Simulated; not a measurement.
# Ga2SeS: the cost of one run

Program: an electronic-structure code. Level of theory: DFT LDA, scalar-relativistic, plane waves, PAW. These are calculated values, not measurements.

3 further runs of the same task are left out: 3 set aside as unsound or not needed.

### 1 The system as given

The structure is trigonal, space group P-3m1 (No. 164). Conventional cell: a = 3.625 Å, b = 3.625 Å, c = 15.484 Å, α = 90.00°, β = 90.00°, γ = 120.00°. Around Ga (site symmetry 3m) lie 1 Ga at 2.41 Å and 3 Se at 2.41 Å. Around Ga (site symmetry 3m) lie 3 S at 2.33 Å and 1 Ga at 2.41 Å. Around Se (site symmetry 3m) lie 3 Ga at 2.41 Å. Around S (site symmetry 3m) lie 3 Ga at 2.33 Å.

As a file:

```cif
data_structure
_symmetry_space_group_name_H-M 'P-3m1'
_symmetry_Int_Tables_number 164
_cell_length_a 3.6247
_cell_length_b 3.6247
_cell_length_c 15.4839
_cell_angle_alpha 90.000
_cell_angle_beta 90.000
_cell_angle_gamma 120.000
_cell_volume 176.18
loop_
_atom_site_label
_atom_site_type_symbol
_atom_site_symmetry_multiplicity
_atom_site_Wyckoff_symbol
_atom_site_fract_x
_atom_site_fract_y
_atom_site_fract_z
_atom_site_occupancy
Ga1 Ga 2 d 0.33333 0.66667 0.32016 1
Ga2 Ga 2 d 0.66667 0.33333 0.83527 1
Se1 Se 2 d 0.66667 0.33333 0.39785 1
S1 S 2 d 0.33333 0.66667 0.90213 1
```

It goes back to an entry of the Materials Project, which need not be the stable form.

This cell was relaxed beforehand with the same method: volume 22.02 Å³/atom, gap on the mesh 1.21 eV.

### 2 Plan of the line

The energy is mapped over a normal mode and a strain (zone-centre modes of the cell shown) (x along [1 0 0], y along [1 2 0], z along [0 0 1] of the conventional cell).

- amplitude of mode 4 (20 cm⁻¹), largest displacement in the unstrained cell: 9 values from −0.60 to 0.60 Å
- equal normal strain along x and y: 7 values from −4.00 to 4.00 %

Nothing else is relaxed (the pattern is fixed in fractional coordinates). Energies count from the relaxed high-symmetry cell. Points are written as (first, second).

The modes come from a phonon run on the reference cell, made beforehand.

Displacement patterns for an amplitude of 1 (Å):

```csv
atom,x1,y1,z1
Ga1,1.000,0.000,0.000
Ga2,-1.000,0.000,0.000
Ga3,-0.949,0.000,0.000
Ga4,0.949,0.000,0.000
Se5,0.993,0.000,0.000
Se6,-0.993,0.000,0.000
S7,-0.937,0.000,0.000
S8,0.937,0.000,0.000
```

### 3 Point (−0.60 Å, −4.00 %)

Contents of input.yaml:

```yaml
crystal:
  lattice:
    - [3.4797184435, 0.0, 0.0]
    - [-1.7398592218, 3.0135245701, 0.0]
    - [0.0, 0.0, 15.4838738876]
  atoms:
    - { symbol: Ga, position: [0.1678026994, 0.6666666667, 0.3201595637] }
    - { symbol: Ga, position: [0.8321973006, 0.3333333333, 0.6798404363] }
    - { symbol: Ga, position: [0.8236820973, 0.3333333333, 0.8352664845] }
    - { symbol: Ga, position: [0.1763179027, 0.6666666667, 0.1647335155] }
    - { symbol: Se, position: [0.5023708049, 0.3333333333, 0.3978463794] }
    - { symbol: Se, position: [0.4976291951, 0.6666666667, 0.6021536206] }
    - { symbol: S, position: [0.4883662538, 0.6666666667, 0.9021282674] }
    - { symbol: S, position: [0.5116337462, 0.3333333333, 0.0978717326] }
basis:
  ecutwfc: 420
kpoints:
  mp_grid: { grid: [9, 9, 2] }
hamiltonian:
  xc: lda
scf:
  occupations: { method: gaussian, width: 0.05 }
output:
  forces: true
  stress: true
  eigenvalues: true
```

Command:

```console
$ dft run input.yaml --threads 2 --pin off --max-ram 4096MiB --backend cpu --events-out ev --progress --plain --runs-dir out
```

Q: Estimate wall time and peak memory on 2 threads of Intel Xeon 6975P-C (Granite Rapids), shared host.

About 15 s, with a peak of 0.91 GiB.
